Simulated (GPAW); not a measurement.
TaF3:

```
Ta F
1.0
     3.90120    0.00000    0.00000
     0.00000    3.90120    0.00000
     0.00000    0.00000    3.90120
Ta F
1 3
Direct
  0.00000 0.00000 0.00000
  0.00000 0.00000 0.50000
  0.00000 0.50000 0.00000
  0.50000 0.00000 0.00000
```

| Item | Value |
| --- | --- |
| Program | GPAW 26.7.0 |
| Task | single point |
| Functional | PBEsol |
| Potentials or basis | PAW data sets generated in the run's folder for this functional |
| Cutoff | 800 eV |
| Basis | pw |
| k mesh | 7 × 7 × 7 |
| Occupations | fermi-dirac, width 0.05 eV |
| Spin | no spin polarisation |

On this cell: pressure 19.3 GPa; largest force zero by symmetry; band gap on the k mesh none (metal or under the smearing width).

The same run follows on a disturbed copy (atoms moved at random, drawn with an rms of 0.05 Å):

```xyz
4
Lattice="3.9012 0.0000 0.0000 0.0000 3.9012 0.0000 0.0000 0.0000 3.9012" Properties=species:S:1:pos:R:3 pbc="T T T"
Ta   -0.0453   -0.0278   -0.0058
F    -0.0072   -0.0423    1.9754
F    -0.0153    1.9769    0.0355
F     1.9171   -0.0592    0.0301
```

What changes?

The energy (extrapolated to zero smearing) moves by +20.3 meV/atom; pressure 19.8 GPa; largest force 2.242 eV/Å; band gap on the k mesh none (metal or under the smearing width).

Forces in eV/Å, atoms in the order of the input:
```
Ta   0.607  1.736  1.283
F   -0.123  0.071 -1.046
F   -0.098 -1.928 -0.124
F   -0.387  0.121 -0.113
```

Stress tensor (GPa, compression positive):
```
19.36 -0.06 -0.20
-0.06 20.41 -0.14
-0.20 -0.14 19.66
```

Caveats: so large a pressure means that the cell lies far from this level's equilibrium, or that cutoff or potentials fall short (some runs).

Time and hardware: of two timed runs behind this (PBEsol single point; inputs of 4 atoms), the shorter took 34 s of wall time and the longer 4.3 min, on one thread of Arm Neoverse V2. The hosts were shared with other jobs, which can slow a run.
